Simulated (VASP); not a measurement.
# TiNi (P2_1/m) in VASP: further runs, part 2 of 2

VASP 6.6.1.

## (3) Electric field gradients, PBEsol, collinear spin, ferromagnetic start

INCAR

```
SYSTEM = TiNi
  PREC = Accurate
  ENCUT = 700
  EDIFF = 1E-7
  ISMEAR = -1
  SIGMA = 0.05
  LREAL = .FALSE.
  LASPH = .TRUE.
  NELM = 120
  ALGO = Normal
  ISIF = 2
  LWAVE = .FALSE.
  LCHARG = .FALSE.
  ISPIN = 2
  MAGMOM = 0 0 0.8 0.8
  LORBIT = 11
  LMAXMIX = 4
  GGA = PS
  LEFG = .TRUE.
```

KPOINTS

```
regular mesh
0
G
  11 8 7
  0 0 0
```

POSCAR

```
TiNi
1.0
    2.8837000000      0.0000000000      0.0000000000
    0.0000000000      4.1062000000      0.0000000000
   -0.6445746915      0.0000000000      4.6226773873
Ti Ni
2 2
Direct
    0.4113000000      0.7500000000      0.7184000000
    0.5887000000      0.2500000000      0.2816000000
    0.9613000000      0.2500000000      0.8252000000
    0.0387000000      0.7500000000      0.1748000000
```

Potentials or basis: VASP PAW PBE potentials, release 64 (Ti_sv, Ni).

The run is started by

```bash
cat potpaw_PBE.64/Ti_sv/POTCAR potpaw_PBE.64/Ni/POTCAR > POTCAR
mpirun -np 1 vasp_std > vasp.out
```

OUTCAR:

```text
SYSTEM = TiNi
   PREC = Accurate
   ENCUT = 700
   EDIFF = 1E-7
   ISMEAR = -1
   LREAL = .FALSE.
   LASPH = .TRUE.
   NELM = 120
   ISIF = 2
   ISPIN = 2
   LORBIT = 11
   GGA = PS

 ion  position               nearest neighbor table
   1  0.411  0.750  0.718-   4 2.51   3 2.52   3 2.52   4 2.60   3 2.60   3 2.60   4 2.62
   2  0.589  0.250  0.282-   3 2.51   4 2.52   4 2.52   3 2.60   4 2.60   4 2.60   3 2.62
   3  0.961  0.250  0.825-   2 2.51   1 2.52   1 2.52   2 2.60   1 2.60   1 2.60   4 2.61   4 2.61
                             2 2.62
   4  0.039  0.750  0.175-   1 2.51   2 2.52   2 2.52   1 2.60   2 2.60   2 2.60   3 2.61   3 2.61
                             1 2.62

  LATTYP: Found a simple monoclinic cell.
 ALAT       =     2.8837000000
 B/A-ratio  =     1.4239345286
 C/A-ratio  =     1.6185456185
 COS(beta)  =    -0.1381014465

  Lattice vectors:

 A1 = (   2.8837000000,   0.0000000000,   0.0000000000)
 A2 = (   0.0000000000,   4.1062000000,   0.0000000000)
 A3 = (  -0.6445746915,   0.0000000000,   4.6226773873)

Analysis of symmetry for initial positions (statically):
=====================================================================
 Subroutine PRICEL returns:
 Original cell was already a primitive cell.

 Routine SETGRP: Setting up the symmetry group for a
 simple monoclinic supercell.

 Subroutine GETGRP returns: Found  4 space group operations
 (whereof  2 operations were pure point group operations)
 out of a pool of  4 trial point group operations.

The static configuration has the point symmetry S_2 .
 The point group associated with its full space group is C_2h.

Analysis of symmetry for dynamics (positions and initial velocities):
=====================================================================
 Subroutine PRICEL returns:
[... 1649 lines left out ...]
      direct lattice vectors                 reciprocal lattice vectors
     2.883700000  0.000000000  0.000000000     0.346776710  0.000000000  0.048353686
     0.000000000  4.106200000  0.000000000     0.000000000  0.243534168  0.000000000
    -0.644574692  0.000000000  4.622677387     0.000000000  0.000000000  0.216324852

 POSITION                                       TOTAL-FORCE (eV/Angst)
 -----------------------------------------------------------------------------------
      0.72300      3.07965      3.32093         0.048959      0.000000      0.006966
      1.51612      1.02655      1.30175        -0.048959      0.000000     -0.006966
      2.24020      1.02655      3.81463        -0.067426      0.000000      0.115163
     -0.00107      3.07965      0.80804         0.067426     -0.000000     -0.115163
 -----------------------------------------------------------------------------------
    total drift:                               -0.000000      0.000000      0.000000

  FREE ENERGIE OF THE ION-ELECTRON SYSTEM (eV)
  ---------------------------------------------------
  free  energy   TOTEN  =       -30.5552108654 eV

  energy  without entropy=      -30.5270662574  energy(sigma->0) =      -30.54113856

 Electric field gradients (V/A^2)
---------------------------------------------------------------------
 ion       V_xx      V_yy      V_zz      V_xy      V_xz      V_yz
---------------------------------------------------------------------
   1       8.356    -1.198    -7.158     0.000    -5.810     0.000
   2       8.356    -1.198    -7.158     0.000    -5.810     0.000
   3      19.752    -5.646   -14.106     0.000    -5.511    -0.000
   4      19.752    -5.646   -14.106     0.000    -5.511    -0.000
---------------------------------------------------------------------

 Electric field gradients after diagonalization (V/A^2)
 (convention: |V_zz| > |V_xx| > |V_yy|)
----------------------------------------------------------------------
 ion       V_xx      V_yy      V_zz     asymmetry (V_yy - V_xx)/ V_zz
----------------------------------------------------------------------
   1      -9.092    -1.198    10.290       0.767
   2      -9.092    -1.198    10.290       0.767
   3     -14.981    -5.646    20.627       0.453
   4     -14.981    -5.646    20.627       0.453
----------------------------------------------------------------------

           NMR quadrupolar parameters

 Cq : quadrupolar parameter    Cq=e*Q*V_zz/h
 eta: asymmetry parameters     (V_yy - V_xx)/ V_zz
 Q  : nuclear electric quadrupole moment in mb (millibarn)
----------------------------------------------------------------------
 ion       Cq(MHz)       eta       Q (mb)
----------------------------------------------------------------------
   1       0.025       0.767       1.000
   2       0.025       0.767       1.000
   3       0.050       0.453       1.000
   4       0.050       0.453       1.000
----------------------------------------------------------------------

 total charge

# of ion       s       p       d       tot
------------------------------------------
    1        2.236   6.157   1.854  10.247
    2        2.236   6.157   1.854  10.247
    3        0.583   0.513   8.306   9.402
    4        0.583   0.513   8.306   9.402
--------------------------------------------------
tot          5.639  13.340  20.320  39.299

 magnetization (x)

# of ion       s       p       d       tot
------------------------------------------
    1       -0.000  -0.000  -0.000  -0.000
    2       -0.000  -0.000  -0.000  -0.000
    3        0.000   0.000   0.000   0.000
    4        0.000   0.000   0.000   0.000
--------------------------------------------------
tot         -0.000   0.000   0.000   0.000
```

OSZICAR:

```text
N       E                     dE             d eps       ncg     rms          rms(c)
DAV:   1     0.463374458242E+03    0.46337E+03   -0.25879E+04 21084   0.263E+03
DAV:   2     0.159378747633E+02   -0.44744E+03   -0.44118E+03 21063   0.578E+02
DAV:   3    -0.310583176295E+02   -0.46996E+02   -0.45953E+02 34051   0.179E+02
DAV:   4    -0.357123188008E+02   -0.46540E+01   -0.46087E+01 32507   0.464E+01
[... 11 lines left out ...]
DAV:  16    -0.305552110203E+02    0.81518E-06   -0.52351E-06 31718   0.241E-02    0.758E-03
DAV:  17    -0.305552106963E+02    0.32397E-06   -0.27628E-06 29884   0.169E-02    0.174E-03
DAV:  18    -0.305552108662E+02   -0.16987E-06   -0.39740E-07 23632   0.507E-03    0.989E-04
DAV:  19    -0.305552108654E+02    0.78489E-09   -0.47130E-08 13674   0.253E-03
   1 F= -.30555211E+02 E0= -.30541139E+02  d E =-.281446E-01  mag=    -0.0000
```

Wall time 20 min (1 thread of Intel Xeon Platinum 8259CL at 2.50GHz (Skylake/Cascade Lake), shared host); peak memory 0.73 GiB.

Results:

```yaml
Free_energy: -30.5552 eV
Pressure: -5.9 GPa
Largest_force: 0.133 eV/Å
Band_gap_on_the_k_mesh: none (metal or under the smearing width)
Net_moment: 0.00 μB per cell
Valence_electrons_inside_the_program's_atomic_spheres: Ti 10.25; Ni 9.40
```

Forces on the atoms (eV/Å):
```
Ti   0.049  0.000  0.007
Ti  -0.049  0.000 -0.007
Ni  -0.067  0.000  0.115
Ni   0.067  0.000 -0.115
```

Stress tensor (GPa, compression positive):
```
-4.97  0.00 -0.73
 0.00 -6.97  0.00
-0.73  0.00 -5.81
```

Electric field gradients, principal values (V/Å²):
| atom | Vxx | Vyy | Vzz |
| --- | --- | --- | --- |
| 1 Ti | -1.198 | -9.092 | 10.290 |
| 2 Ti | -1.198 | -9.092 | 10.290 |
| 3 Ni | -5.646 | -14.981 | 20.627 |
| 4 Ni | -5.646 | -14.981 | 20.627 |

Caveat: the PAW data sets were made with another functional, which shifts forces and pressure a little.
